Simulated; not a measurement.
Runs of the program on BaAs2Ru2. Symmetry: I4/mmm, No. 139, tetragonal system. Conventional cell: a = 4.171 Å, b = 4.171 Å, c = 12.425 Å, α = 90.00°, β = 90.00°, γ = 90.00°. Ba (site symmetry 4/mmm) is surrounded by 8 As at 3.50 Å and 8 Ru at 3.74 Å. Ru (site symmetry -4m2) is surrounded by 4 As at 2.42 Å. Around As (site symmetry 4mm) lie 4 Ru at 2.42 Å. The cell is a database's computed one.

| task | level | spin | cell | k mesh | points for each segment of the path | gap on the mesh (eV) | pressure (GPa) | relaxed volume (Å³/atom) | largest force (eV/Å) |
| --- | --- | --- | --- | --- | --- | --- | --- | --- | --- |
| band structure | PBEsol | SOC, no magnetisation | as given | 7 × 7 × 7 | 14 | none | -3.0 | - | 0.06 |
| band structure | LDA | SOC, no magnetisation | as given | 7 × 7 × 7 | 14 | none | -5.7 | - | 0.17 |
| relaxation of cell and atoms | LDA | off | relaxed | 9 × 9 × 9 | - | - | 0.0 | 20.19 | - |
| band structure | RPBE | off | as given | 9 × 9 × 9 | 14 | none | 4.0 | - | (a) |
| relaxation of cell and atoms | PBEsol | off | relaxed | 9 × 9 × 9 | - | - | 0.0 | 20.69 | - |
| relaxation of cell and atoms | RPBE | off | relaxed | 9 × 9 × 9 | - | none | 0.0 | (b) | - |
| band structure | PBEsol | off | as given | 9 × 9 × 9 | 14 | none | -3.0 | - | 0.06 |
| band structure | LDA | off | as given | 9 × 9 × 9 | 14 | none | -5.7 | - | 0.17 |

Alike in all rows: potentials or basis built-in PAW; cutoff (eV) 420; smearing fermi-dirac 0.05 eV.

Fill in the values left out.

(a) 0.52; (b) 22.31.

Caveats: the PAW data sets come from PBE, with cores solved anew for the run's functional, which leaves a small shift of forces and pressure; the plane-wave basis is chosen anew once the cell has moved, so the energies of steps on either side of that aren't comparable (some runs); spin-orbit coupling is left out, which moves the levels of the heavy elements (some runs).

A k mesh can miss the band edges, and rows without SOC leave out spin-orbit coupling on As, Ba, Ru.

A gap of «none» marks a metal or a gap under the smearing width.

Runs at the PBE level aren't shown here.

Timing: 8 timed runs behind this (inputs of 5 atoms) took 6.2 to 78 s of wall time each (median 17 s), on 2 threads of AMD EPYC 9R45 (Zen 5). For example: RPBE band structure, 6.2 s; LDA band structure, 6.6 s; RPBE cell relaxation, 16 s; LDA cell relaxation, 17 s; PBEsol band structure with spin-orbit coupling, 78 s; LDA band structure with spin-orbit coupling, 78 s. Launch command: `dft run input.yaml --threads 2 --pin off --max-ram 5632MiB --backend cpu --events-out ev --progress --plain --runs-dir out`. Each time covers all that its run computed. The hosts were shared, so the times are rough. The program was a development build.
